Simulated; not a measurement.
Runs of the program on MnSb. The structure is hexagonal, space group P6_3/mmc (No. 194). Conventional cell: a = 4.150 Å, b = 4.150 Å, c = 5.780 Å, α = 90.00°, β = 90.00°, γ = 120.00°. Sb (site symmetry -6m2) has 6 Mn at 2.80 Å as nearest neighbours. Around Mn (site symmetry -3m) lie 6 Sb at 2.80 Å and 2 Mn at 2.89 Å.

| task | level | potentials or basis | spin | U | cell | k mesh | cutoff (eV) | points for each segment of the path | hubbard projectors | double counting | gap on the mesh (eV) | pressure (GPa) | moment (μB) | relaxed volume (Å³/atom) |
| --- | --- | --- | --- | --- | --- | --- | --- | --- | --- | --- | --- | --- | --- | --- |
| band structure | r2SCAN | built-in PAW | non-collinear, ferromagnetic start, SOC | - | as given | 7 × 7 × 5 | 500 | 14 | - | - | none | (a) | 7.48 | - |
| relaxation of cell and atoms | RPBE+D3(BJ) | built-in PAW | collinear, ferromagnetic start | - | relaxed | 7 × 7 × 5 | 420 | - | - | - | - | 0.0 | 3.95 | (d) |
| band structure | PBE+U | built-in PAW | collinear, ferromagnetic start | Mn d U = 7 eV | as given | 7 × 7 × 5 | 420 | 14 | ortho-atomic (the default) | fll (the default) | none | (b) | 8.28 | - |
| phonons | PBEsol | built-in PAW | collinear, ferromagnetic start | - | as given | 6 × 6 × 4 | 420 | - | - | - | none | - | 6.71 | - |
| single point | PBE | built-in PAW | collinear, ferromagnetic start | - | as given | 7 × 7 × 5 | 800 | - | - | - | none | -3.2 | (c) | - |
| relaxation of cell and atoms | LDA+U | built-in PAW | collinear, ferromagnetic start | Mn d U = 4.5 eV | relaxed | 7 × 7 × 5 | 420 | - | ortho-atomic (the default) | fll (the default) | - | 0.0 | 8.19 | 22.30 |

Alike in all rows: smearing fermi-dirac 0.05 eV.

Problem. Fill in the values left out.

Solution. (a) 0.4; (b) 13.1; (c) 6.72; (d) 15.66.

Caveats: the PAW data sets come from PBE, with cores solved anew for the run's functional, which leaves a small shift of forces and pressure (some runs); the magnetic or orbital state may not be the lowest (some runs); the plane-wave basis is chosen anew once the cell has moved, so the energies of steps on either side of that aren't comparable (some runs); the U is typed as a test and isn't derived for this compound (some runs); the volume moved by over 15 % (some runs); the volume moved by -27 % from the deposited cell, more than functionals usually miss (some runs); spin-orbit coupling is left out, which moves the levels of the heavy elements (some runs).

A k mesh can miss the band edges, and rows without SOC leave out spin-orbit coupling on Sb.

A gap of «none» marks a metal or a gap under the smearing width.

Wall-clock times: PBE+U band structure (4 atoms), 11 s; PBE single point (4 atoms), 12 s; LDA+U cell relaxation (4 atoms), 19 s; RPBE+D3(BJ) cell relaxation (4 atoms), 32 s; PBEsol phonon run, 51 s; r2SCAN band structure with spin-orbit coupling (4 atoms), 2.9 min. They ran on 2 threads of Intel Xeon Platinum 8581C (Emerald Rapids). Launch command: `dft run input.yaml --threads 2 --pin off --max-ram 5120MiB --backend cpu --events-out ev --progress --plain --runs-dir out`. The times give a sense of scale, and aren't a controlled comparison. The hosts were shared with other jobs. The program was a development build.
